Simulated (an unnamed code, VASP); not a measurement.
# Al36N35 (V_N) in two plane-wave programs

Wanted: the spread between two codes on one cell, functional and k mesh. Of the first pair: The structure shown is the start of the unnamed-code relaxation below; VASP solves that cell, so the two are compared at the walk's first step.

Program: the unnamed code. Level of theory: plane waves, with VASP 6.6.1 beside it; r2SCAN. Results are calculated unless marked as measured.

## (1) Set-up

The cell holds 71 atoms: 36 Al and 35 N. Cell: a = 9.320 Å, b = 9.320 Å, c = 9.957 Å, α = 90.0°, β = 90.0°, γ = 120.0°. It derives from AlN (AlN (P6_3mc)). Nearest the centre at fractional (0.556, 0.444, 0.440): Al30 at 1.85 Å, Al18 at 1.86 Å, Al17 at 1.86 Å, Al14 at 1.86 Å, N67 at 3.02 Å, N52 at 3.03 Å, N53 at 3.05 Å, N37 at 3.06 Å.

Coordinates:

```xyz
71
Lattice="9.3201 0.0000 0.0000 -4.6600 8.0714 0.0000 0.0000 0.0000 9.9571" Properties=species:S:1:pos:R:3 pbc="T T T"
Al    1.5855    0.9327    2.4718
Al   -0.0485    1.8054    4.9717
Al    1.5036    0.8957    7.4690
Al   -0.0004    1.7957    0.0460
Al   -0.0128    3.6198    2.5211
Al   -1.6025    4.4916    4.9694
Al   -0.0059    3.6339    7.4811
Al   -1.5922    4.4550    9.9412
Al   -1.5321    6.3229    2.4818
Al   -3.1489    7.2015    4.9736
Al   -1.5996    6.2653    7.4781
Al   -3.1035    7.1357    0.0272
Al    4.6924    0.9323    2.4714
Al    3.1042    1.8351    5.0024
Al    4.7009    0.9057    7.4364
Al    3.1340    1.7770    9.9147
Al    3.1248    3.5678    2.5276
Al    1.6002    4.4863    4.9921
Al    3.0884    3.5652    7.5048
Al    1.5158    4.5156    0.0061
Al    1.5090    6.2557    2.4786
Al   -0.0348    7.1392    4.9806
Al    1.5715    6.3176    7.4880
Al    0.0429    7.1819    0.0206
Al    7.7639    0.8846    2.4369
Al    6.1698    1.7715    4.9851
Al    7.7629    0.8601    7.4976
Al    6.1913    1.7494    9.9460
Al    6.1800    3.5789    2.4491
Al    4.6209    4.4584    4.9921
Al    6.2266    3.5483    7.4355
Al    4.6654    4.5298    9.9335
Al    4.6585    6.2551    2.4408
Al    3.0778    7.1842    5.0142
Al    4.6517    6.2613    7.5104
Al    3.1257    7.1298    0.0076
N     1.5765    0.9340    4.3609
N     0.0455    1.7971    1.9163
N     1.5063    0.8807    9.3687
N     0.0213    1.7635    6.8407
N    -0.0072    3.5841    4.3357
N    -1.5489    4.4364    1.8817
N    -0.0197    3.6328    9.3699
N    -1.5573    4.4708    6.9224
N    -1.5771    6.3143    4.4097
N    -3.0730    7.1701    1.8591
N    -1.5436    6.2693    9.4120
N    -3.0910    7.1723    6.8269
N     4.6216    0.8895    4.4162
N     3.1056    1.7439    1.8914
N     4.6787    0.8874    9.3182
N     3.1297    1.8018    6.8307
N     1.5263    4.4868    1.9378
N     3.1411    3.6012    9.3302
N     1.5123    4.4569    6.8829
N     1.5240    6.2990    4.4195
N     0.0066    7.2207    1.8776
N     1.5661    6.3205    9.3410
N    -0.0203    7.1461    6.9101
N     7.7741    0.9251    4.4257
N     6.1935    1.7558    1.9217
N     7.7587    0.9327    9.3976
N     6.2438    1.7763    6.8386
N     6.2208    3.6356    4.3744
N     4.6301    4.4650    1.8606
N     6.1799    3.6004    9.3289
N     4.6344    4.4607    6.8384
N     4.6976    6.2792    4.4181
N     3.0791    7.2064    1.9228
N     4.6433    6.3233    9.3757
N     3.0585    7.1645    6.8657
```

## (2) the unnamed code: relaxation, r2SCAN

The unnamed code runs on its default PAW (the set named soft_2) files.

The two programs are compared at the cell with which this relaxation starts, whose forces are those of its first step.

Contents of input.yaml:

```yaml
crystal:
  lattice:
    - [9.32008818, 9.0e-08, 0.0]
    - [-4.66004417, 8.07143309, 0.0]
    - [0.0, 0.0, 9.95712071]
  atoms:
    - { symbol: Al, position: [0.22222222, 0.11111111, 0.24960226] }
    - { symbol: Al, position: [0.11111111, 0.22222222, 0.49960226] }
    - { symbol: "N", position: [0.22222222, 0.11111111, 0.44039774] }
    - { symbol: "N", position: [0.11111111, 0.22222222, 0.19039774] }
    - { symbol: Al, position: [0.22222222, 0.11111111, 0.74960226] }
    - { symbol: Al, position: [0.11111111, 0.22222222, 0.99960226] }
    - { symbol: "N", position: [0.22222222, 0.11111111, 0.94039774] }
    - { symbol: "N", position: [0.11111111, 0.22222222, 0.69039774] }
    - { symbol: Al, position: [0.22222222, 0.44444444, 0.24960226] }
    - { symbol: Al, position: [0.11111111, 0.55555556, 0.49960226] }
    - { symbol: "N", position: [0.22222222, 0.44444444, 0.44039774] }
    - { symbol: "N", position: [0.11111111, 0.55555556, 0.19039774] }
    - { symbol: Al, position: [0.22222222, 0.44444444, 0.74960226] }
    - { symbol: Al, position: [0.11111111, 0.55555556, 0.99960226] }
    - { symbol: "N", position: [0.22222222, 0.44444444, 0.94039774] }
    - { symbol: "N", position: [0.11111111, 0.55555556, 0.69039774] }
    - { symbol: Al, position: [0.22222222, 0.77777778, 0.24960226] }
    - { symbol: Al, position: [0.11111111, 0.88888889, 0.49960226] }
    - { symbol: "N", position: [0.22222222, 0.77777778, 0.44039774] }
    - { symbol: "N", position: [0.11111111, 0.88888889, 0.19039774] }
    - { symbol: Al, position: [0.22222222, 0.77777778, 0.74960226] }
    - { symbol: Al, position: [0.11111111, 0.88888889, 0.99960226] }
    - { symbol: "N", position: [0.22222222, 0.77777778, 0.94039774] }
    - { symbol: "N", position: [0.11111111, 0.88888889, 0.69039774] }
    - { symbol: Al, position: [0.55555556, 0.11111111, 0.24960226] }
    - { symbol: Al, position: [0.44444444, 0.22222222, 0.49960226] }
    - { symbol: "N", position: [0.55555556, 0.11111111, 0.44039774] }
    - { symbol: "N", position: [0.44444444, 0.22222222, 0.19039774] }
    - { symbol: Al, position: [0.55555556, 0.11111111, 0.74960226] }
    - { symbol: Al, position: [0.44444444, 0.22222222, 0.99960226] }
    - { symbol: "N", position: [0.55555556, 0.11111111, 0.94039774] }
    - { symbol: "N", position: [0.44444444, 0.22222222, 0.69039774] }
    - { symbol: Al, position: [0.55555556, 0.44444444, 0.24960226] }
    - { symbol: Al, position: [0.44444444, 0.55555556, 0.49960226] }
    - { symbol: "N", position: [0.44444444, 0.55555556, 0.19039774] }
    - { symbol: Al, position: [0.55555556, 0.44444444, 0.74960226] }
    - { symbol: Al, position: [0.44444444, 0.55555556, 0.99960226] }
    - { symbol: "N", position: [0.55555556, 0.44444444, 0.94039774] }
    - { symbol: "N", position: [0.44444444, 0.55555556, 0.69039774] }
    - { symbol: Al, position: [0.55555556, 0.77777778, 0.24960226] }
    - { symbol: Al, position: [0.44444444, 0.88888889, 0.49960226] }
    - { symbol: "N", position: [0.55555556, 0.77777778, 0.44039774] }
    - { symbol: "N", position: [0.44444444, 0.88888889, 0.19039774] }
    - { symbol: Al, position: [0.55555556, 0.77777778, 0.74960226] }
    - { symbol: Al, position: [0.44444444, 0.88888889, 0.99960226] }
    - { symbol: "N", position: [0.55555556, 0.77777778, 0.94039774] }
    - { symbol: "N", position: [0.44444444, 0.88888889, 0.69039774] }
    - { symbol: Al, position: [0.88888889, 0.11111111, 0.24960226] }
    - { symbol: Al, position: [0.77777778, 0.22222222, 0.49960226] }
    - { symbol: "N", position: [0.88888889, 0.11111111, 0.44039774] }
    - { symbol: "N", position: [0.77777778, 0.22222222, 0.19039774] }
    - { symbol: Al, position: [0.88888889, 0.11111111, 0.74960226] }
    - { symbol: Al, position: [0.77777778, 0.22222222, 0.99960226] }
    - { symbol: "N", position: [0.88888889, 0.11111111, 0.94039774] }
    - { symbol: "N", position: [0.77777778, 0.22222222, 0.69039774] }
    - { symbol: Al, position: [0.88888889, 0.44444444, 0.24960226] }
    - { symbol: Al, position: [0.77777778, 0.55555556, 0.49960226] }
    - { symbol: "N", position: [0.88888889, 0.44444444, 0.44039774] }
    - { symbol: "N", position: [0.77777778, 0.55555556, 0.19039774] }
    - { symbol: Al, position: [0.88888889, 0.44444444, 0.74960226] }
    - { symbol: Al, position: [0.77777778, 0.55555556, 0.99960226] }
    - { symbol: "N", position: [0.88888889, 0.44444444, 0.94039774] }
    - { symbol: "N", position: [0.77777778, 0.55555556, 0.69039774] }
    - { symbol: Al, position: [0.88888889, 0.77777778, 0.24960226] }
    - { symbol: Al, position: [0.77777778, 0.88888889, 0.49960226] }
    - { symbol: "N", position: [0.88888889, 0.77777778, 0.44039774] }
    - { symbol: "N", position: [0.77777778, 0.88888889, 0.19039774] }
    - { symbol: Al, position: [0.88888889, 0.77777778, 0.74960226] }
    - { symbol: Al, position: [0.77777778, 0.88888889, 0.99960226] }
    - { symbol: "N", position: [0.88888889, 0.77777778, 0.94039774] }
    - { symbol: "N", position: [0.77777778, 0.88888889, 0.69039774] }
  host:
    repeats: [3, 3, 2]
    atoms:
      - { symbol: Al, position: [0.66666667, 0.33333333, 0.49920451] }
      - { symbol: Al, position: [0.33333333, 0.66666667, 0.99920451] }
      - { symbol: "N", position: [0.66666667, 0.33333333, 0.88079549] }
      - { symbol: "N", position: [0.33333333, 0.66666667, 0.38079549] }
basis:
  ecutwfc: 500
  xc_grid: 2
hamiltonian:
  xc: r2scan
kpoints:
  mp_grid: { grid: [1, 1, 1], shift: [0.25, 0.25, 0.25] }
magnetization:
  spin_polarized: true
  initial_magnetization: 1
  spin_locking: { lock_magnetization: hard }
scf:
  occupations: { method: fixed }
  max_iter: 60
output:
  forces: true
  charged_corrections:
    epsilon: [4.48, 4.48, 4.71]
    static_epsilon: [8.13, 8.13, 9.66]
    defect_position: [0.555556, 0.444444, 0.440398]
relax:
  f_tol: 0.02
  max_steps: 80
  random_displacement: { amplitude: 0.05, seed: 6717 }
checkpoint:
  write: "../q0_M1.relax.run"
  compress: false
  write_wavefunctions: true
  write_every: 100000
```

Launch:

```
$ dft run input.yaml --threads 4 --pin off --max-ram 7536MiB --backend cpu --events-out ev --progress --plain --runs-dir out
```

Numbers of over 12 decimals in the logs are rounded to 6 here.

The log of the run:

```text
Warning: This run holds its total moment fixed (magnetization.spin_locking.lock_magnetization: hard) and mixes its density by anderson or broyden (scf.mixing.algorithm, typed or taken by auto). Slabs with a fixed moment have converged under broyden above another state at the same moment, at the default mixing steps and at smaller ones, and under scf.lower_state_search: standard, light or off a state that such a mixer [...]
Engine: dft, aarch64-unknown-linux-gnu
Pseudopotentials: kind: paw
Pseudopotential: Al, paw, valence charge 3, recommended cutoff 500 eV (meta_gga), Al.paw
Pseudopotential: N, paw, valence charge 5, recommended cutoff 500 eV (meta_gga), N.paw
Functional definition: r2SCAN
  parameter k0 = 0.174
  parameter k1 = 0.065
  parameter a1 = 4.9479
  exchange = r2scan_x(k0 = k0, k1 = k1, a1 = a1)
  correlation = r2scan_c
Crystal: 71 atoms, lattice volume = 749.039 Å³
Basis set: ecut = 500 eV, 18913 PW (Γ), exchange–correlation on 144×144×150 points (8 copies of the dense FFT grid, shifted against one another)
Bands: 213, of which v1, the nominal top of the filled ones, is band 142 counted from 1 (141 counted from 0)
Symmetry: 1 space group operations
k-points: 1
Non-local potential: Al, projectors of the file, l = 0: 2, l = 1: 2, l = 2: 1
Non-local potential: N, projectors of the file, l = 0: 2, l = 1: 2, l = 2: 1
PAW form: soft (Blöchl's): semilocal exchange-correlation on the pseudo side does not see the compensation charge
PAW frozen core: Al, regenerated for the run's functional (the file was generated under x = pbe(κ = 0.804, μ = 0.219515), c = pbe(β = 0.066725))
PAW frozen core: N, regenerated for the run's functional (the file was generated under x = pbe(κ = 0.804, μ = 0.219515), c = pbe(β = 0.066725))
PAW one-centre angular grid: Al, 302 points (default); XC on 160 Gauss nodes
PAW one-centre angular grid: N, 302 points (default); XC on 160 Gauss nodes
Initial density: superposition of atomic densities (chi_scale 0.1, normalization cell, long waves kept (reshape's long-wave potential 0.19 eV rms))
Starting moments: Σ|m| = 1 μB on 71 of 71 sites
Initial wavefunctions: pseudopotential atomic-orbital guess
Functional: x = r2scan, c = r2scan; τ floored in thin density (d = 2e-4 eV/Å³)
SCF iter   1: F=—  HF=-33067.992245 eV  |F-HF|=—  |Δ(HF+E_count)|=         —  Δρ=6.66e-2 (↑6.60e-2 ↓6.66e-2)  dr2=1.63e2  dr2_τ=5.00e0  dr2_m=4.89e-2  M=1.000 μB ∫|m|=1.005 μB  β_m=1.20  ethr=3.10e-3  ⟨swp⟩=5.0  Hψ=1460  notcnv=0  defer=138
preconditioner: auto → Resta (q_TF=auto, 2.320 Å⁻¹)  ε∞=3.3  [insulator: Δε(μ)=0.117 eV  Ē_g=15.099 eV  n_scr=144 (ndim 8)  ℏωp=22.8 eV  f_vac=0.000  ε∞_Penn≈3.3]
spin=Collinear: Resta preconditioning applied to the charge; magnetization (m = ρ↑ − ρ↓) channel mixes plain (no charge-response kernel on spin).
SCF iter   2: F=—  HF=-33036.279826 eV  |F-HF|=—  |Δ(HF+E_count)|=    3.17e1  Δρ=3.41e-2 (↑3.41e-2 ↓3.39e-2)  dr2=4.34e1  dr2_τ=4.15e-1  dr2_m=3.29e-3  M=1.000 μB ∫|m|=1.140 μB  β_m=1.20  ethr=3.10e-3  ⟨swp⟩=3.0  Hψ=741  notcnv=0  defer=139  κ⁻¹=1.0e0(r=1)
SCF iter   3: F=—  HF=-33032.123486 eV  |F-HF|=—  |Δ(HF+E_count)|=    4.16e0  Δρ=1.74e-2 (↑1.74e-2 ↓1.74e-2)  dr2=5.79e0  dr2_τ=6.08e-2  dr2_m=4.64e-4  M=1.000 μB ∫|m|=1.244 μB  β_m=1.20  ethr=3.10e-3  ⟨swp⟩=2.5  Hψ=663  notcnv=0  defer=136  κ⁻¹=6.3e-2(r=2)
SCF iter   4: F=—  HF=-33032.779999 eV  |F-HF|=—  |Δ(HF+E_count)|=   6.57e-1  Δρ=1.16e-2 (↑1.16e-2 ↓1.16e-2)  dr2=2.07e0  dr2_τ=3.05e-2  dr2_m=1.32e-4  M=1.000 μB ∫|m|=1.231 μB  β_m=1.20  ethr=2.05e-3  ⟨swp⟩=2.0  Hψ=446  notcnv=0  defer=139  κ⁻¹=6.1e-3(r=3)
SCF iter   5: F=—  HF=-33032.986058 eV  |F-HF|=—  |Δ(HF+E_count)|=   2.06e-1  Δρ=1.30e-3 (↑1.30e-3 ↓1.25e-3)  dr2=2.98e-2  dr2_τ=8.06e-4  dr2_m=1.47e-4  M=1.000 μB ∫|m|=1.184 μB  β_m=1.20  ethr=7.30e-4  ⟨swp⟩=2.0  Hψ=304  notcnv=0  defer=139  κ⁻¹=4.3e-5(r=4)
SCF iter   6: F=—  HF=-33032.988685 eV  |F-HF|=—  |Δ(HF+E_count)|=   2.63e-3  Δρ=7.69e-4 (↑7.69e-4 ↓7.54e-4)  dr2=1.16e-2  dr2_τ=1.75e-4  dr2_m=8.49e-5  M=1.000 μB ∫|m|=1.181 μB  β_m=1.20  ethr=1.05e-5  ⟨swp⟩=3.0  Hψ=587  notcnv=0  defer=139  κ⁻¹=2.6e-5(r=5)
SCF iter   7: F=—  HF=-33032.989489 eV  |F-HF|=—  |Δ(HF+E_count)|=   8.03e-4  Δρ=3.01e-4 (↑3.01e-4 ↓2.79e-4)  dr2=2.62e-3  dr2_τ=1.45e-5  dr2_m=1.48e-5  M=1.000 μB ∫|m|=1.178 μB  β_m=1.20  ethr=4.09e-6  ⟨swp⟩=3.0  Hψ=518  notcnv=0  defer=139  κ⁻¹=7.4e-6(r=6)
[...]
k-point 0 ↓: bands = [... 138 lower, 6.4608, 6.5525, 7.3060, 11.4478, 11.4959, 11.6050, 12.8165, 12.8402, ... 67 higher]
--- Relaxed structure (7 steps of the walk, 6 accepted, 0 SCFs on fresh bases) ---
  F+E_penalty+E_count = -33035.05244599 eV   max|allowed force component| = 1.180e-2 eV/Å
  atoms:
    - { symbol: Al, position: [0.219561, 0.108528, 0.249011] }
    - { symbol: Al, position: [0.111645, 0.223291, 0.499762] }
    - { symbol: N, position: [0.218515, 0.108804, 0.439326] }
    - { symbol: N, position: [0.110518, 0.221474, 0.190416] }
    - { symbol: Al, position: [0.222663, 0.112727, 0.747309] }
    - { symbol: Al, position: [0.110521, 0.221951, 0.999615] }
    - { symbol: N, position: [0.220771, 0.110718, 0.937921] }
    - { symbol: N, position: [0.110897, 0.222963, 0.690236] }
    - { symbol: Al, position: [0.222160, 0.443459, 0.251746] }
    - { symbol: Al, position: [0.110943, 0.556102, 0.500553] }
    - { symbol: N, position: [0.227449, 0.446965, 0.442400] }
    - { symbol: N, position: [0.109454, 0.553618, 0.192521] }
    - { symbol: Al, position: [0.221809, 0.444927, 0.750203] }
    - { symbol: Al, position: [0.110254, 0.554907, 1.001427] }
    - { symbol: N, position: [0.221483, 0.444543, 0.941343] }
    - { symbol: N, position: [0.111122, 0.555690, 0.690928] }
    - { symbol: Al, position: [0.221094, 0.776833, 0.249957] }
    - { symbol: Al, position: [0.111331, 0.889065, 0.500183] }
    - { symbol: N, position: [0.221637, 0.777894, 0.440561] }
    - { symbol: N, position: [0.109108, 0.886371, 0.189773] }
    - { symbol: Al, position: [0.221912, 0.777930, 0.750150] }
    - { symbol: Al, position: [0.110597, 0.888594, 0.999547] }
    - { symbol: N, position: [0.221091, 0.777032, 0.940683] }
    - { symbol: N, position: [0.111640, 0.889516, 0.690797] }
    - { symbol: Al, position: [0.554166, 0.108638, 0.248534] }
    - { symbol: Al, position: [0.442414, 0.223471, 0.490669] }
    - { symbol: N, position: [0.554864, 0.111224, 0.439277] }
    - { symbol: N, position: [0.439925, 0.214028, 0.185065] }
    - { symbol: Al, position: [0.555502, 0.112808, 0.747082] }
    - { symbol: Al, position: [0.442742, 0.220160, 0.996397] }
    - { symbol: N, position: [0.554828, 0.110735, 0.937774] }
    - { symbol: N, position: [0.445909, 0.226191, 0.684278] }
    - { symbol: Al, position: [0.547077, 0.432664, 0.251009] }
    - { symbol: Al, position: [0.456493, 0.560972, 0.501900] }
    - { symbol: N, position: [0.444604, 0.553158, 0.192560] }
    - { symbol: Al, position: [0.556854, 0.447039, 0.748444] }
    - { symbol: Al, position: [0.444013, 0.554498, 1.000246] }
    - { symbol: N, position: [0.554099, 0.443389, 0.939749] }
    - { symbol: N, position: [0.443937, 0.556667, 0.692554] }
    - { symbol: Al, position: [0.555297, 0.777137, 0.249695] }
    - { symbol: Al, position: [0.443340, 0.889087, 0.499853] }
    - { symbol: N, position: [0.556140, 0.781727, 0.439364] }
    - { symbol: N, position: [0.443255, 0.886541, 0.189625] }
    - { symbol: Al, position: [0.555734, 0.779143, 0.750799] }
    - { symbol: Al, position: [0.443550, 0.888560, 0.999215] }
    - { symbol: N, position: [0.554819, 0.777402, 0.941394] }
    - { symbol: N, position: [0.444348, 0.889564, 0.690272] }
[...]
- { symbol: N, position: [0.888847, 0.114000, 0.440892] }
[...]
- { symbol: Al, position: [0.886136, 0.443661, 0.251837] }
    - { symbol: Al, position: [0.774288, 0.564612, 0.504329] }
    - { symbol: N, position: [0.884272, 0.447618, 0.442544] }
    - { symbol: N, position: [0.772127, 0.552265, 0.194031] }
    - { symbol: Al, position: [0.889549, 0.445197, 0.751246] }
    - { symbol: Al, position: [0.775409, 0.554356, 1.001079] }
    - { symbol: N, position: [0.888006, 0.444611, 0.942262] }
    - { symbol: N, position: [0.780739, 0.557720, 0.694531] }
    - { symbol: Al, position: [0.887136, 0.777075, 0.250440] }
    - { symbol: Al, position: [0.777955, 0.889919, 0.500132] }
    - { symbol: N, position: [0.892379, 0.783431, 0.440015] }
    - { symbol: N, position: [0.777375, 0.888880, 0.190779] }
    - { symbol: Al, position: [0.889781, 0.779787, 0.751937] }
    - { symbol: Al, position: [0.777300, 0.889268, 1.000562] }
    - { symbol: N, position: [0.887585, 0.777426, 0.942350] }
    - { symbol: N, position: [0.778005, 0.889611, 0.691138] }
```

Wall time 4 min (4 threads of Arm Neoverse V1, shared host); peak memory 2.6 GiB.

In the SCF lines HF is the Harris–Foulkes energy and dr2 the Hartree energy of the density residual, in eV; the loop may stop once dr2 is under the threshold and the program's other checks hold. Hψ counts applications of the Hamiltonian.

[end of part 1 of 2]

[Lines on the potential files, build, host, timing and source positions are cut from VASP's logs without a mark.]

[Logs are printed without paths, hosts, clocks, repeated set-up lines and the standing remarks that a program may print on its own settings, such as how far it seeks lower states.]

[Hosts, paths, dates, database ids (printed as entryN), source tags and the programs' standing remarks are cut or masked in the printed files.]

[VASP runs that did not converge can be left out without a line of their own.]
